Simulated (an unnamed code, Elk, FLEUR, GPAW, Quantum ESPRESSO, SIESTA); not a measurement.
CdSe: 7 runs at one level of theory

```xyz
4
Lattice="4.3000 0.0000 0.0000 -2.1500 3.7239 0.0000 0.0000 0.0000 7.0200" Properties=species:S:1:pos:R:3 pbc="T T T"
Cd    2.1500    1.2413    3.5100
Cd    0.0000    2.4826    0.0000
Se    2.1500    1.2413    6.2127
Se    0.0000    2.4826    2.7027
```

Alike in all runs: task band structure; functional PBEsol; k mesh 7 × 7 × 4; occupations fermi-dirac, width 0.05 eV; no spin polarisation; no spin-orbit coupling. Pressure is positive in compression and, in plane waves, holds the error of the finite cutoff, which the unnamed code's Pulay term estimates and takes out. Gaps are the smaller of the mesh's and the band path's.

```
                                                                                      program and potentials  plane-wave cutoff (eV)                                                  notes  band gap (eV)  pressure (GPa)  largest force (eV/Å)
                                                                                    Elk, all-electron APW+lo                       -                                                      -           0.57               -                 0.273
                                                                  unnamed, PAW datasets made for the crystal                     240                 9 valence electrons an atom on average           0.58            0.17                 0.265
                                                                           Quantum ESPRESSO, GBRV 1.5 PBEsol                     612                 9 valence electrons an atom on average           0.55            0.38                 0.270
                                                             unnamed, all-electron LAPW, scalar-relativistic                       -                                                      -           0.58            0.18                 0.265
                                                           GPAW, PAW data sets generated for this functional                     600                 9 valence electrons an atom on average           0.57           -0.03                 0.266
                                                                                  FLEUR, all-electron, FLAPW                       -                                                      -           0.58               -                     -
SIESTA, files PseudoDojo sr-pbesol-0.4.1-standard, DZP (energy shift 0.003 Ry; two zetas on semicore shells)                       -  atomic basis; 18 valence electrons an atom on average           0.81            0.41                 0.306
```

Force on atom 1 (Cd), eV/Å:

```tsv
program and potentials	x	y	z
Elk, all-electron APW+lo	0.000	0.000	0.273
unnamed code, PAW datasets made for the crystal	0.000	0.000	0.265
Quantum ESPRESSO, GBRV 1.5 PBEsol	0.000	0.000	0.270
unnamed code, all-electron LAPW, scalar-relativistic	0.000	0.000	0.265
GPAW, PAW data sets generated for this functional	0.000	0.000	0.265
SIESTA, files PseudoDojo sr-pbesol-0.4.1-standard, DZP (energy shift 0.003 Ry; two zetas on semicore shells)	0.000	0.000	0.306
```

The band gap spans 0.55 (Quantum ESPRESSO, GBRV 1.5 PBEsol) to 0.81 eV (SIESTA, files PseudoDojo sr-pbesol-0.4.1-standard, DZP (energy shift 0.003 Ry; two zetas on semicore shells)), with all-electron results at 0.57 to 0.58. The pressure spans -0.03 (GPAW, PAW data sets generated for this functional) to 0.41 GPa (SIESTA, files PseudoDojo sr-pbesol-0.4.1-standard, DZP (energy shift 0.003 Ry; two zetas on semicore shells)), with all-electron results at 0.18. Spin-orbit coupling, left out here, moves the band edges of heavy atoms. Rows in atomic bases carry the error of their basis and grid, which can be large.

The functional is the same throughout but for its coding, so the spread measures potentials, basis and numerics; runs on potential files found faulty are left out.

The plane-wave and all-electron runs agree closely on the gap, from 0.55 to 0.58 eV, so its severe underestimate relative to experiment comes from the semilocal functional rather than the potentials. The valence-band top is mainly Se 4p and the conduction-band bottom largely Cd 5s with Se s character. PBEsol lacks the derivative discontinuity and places the Cd 4d shell too high, which strengthens p–d repulsion and pushes the valence edge up. The larger SIESTA gap, 0.81 eV, probably reflects a compact basis that describes the diffuse conduction state less well than the valence states.

The small pressures coexist with a sizeable force on Cd along the polar axis. In this wurtzite cell the axial Cd–Se bond is longer than the other three, and the force pulls Cd towards its axial Se neighbour, shortening that bond. The strain is thus mainly internal, and the cell volume is close to balance while the sublattice offset is not. A small mean pressure does not establish that the axial ratio is relaxed.

Wall times with 4 atoms in the input: PBEsol band structure in the unnamed code (2 runs), 51 to 53 s each on 2 threads. The hosts were shared, and the unnamed code was a development build. Quantum ESPRESSO was version 7.5.
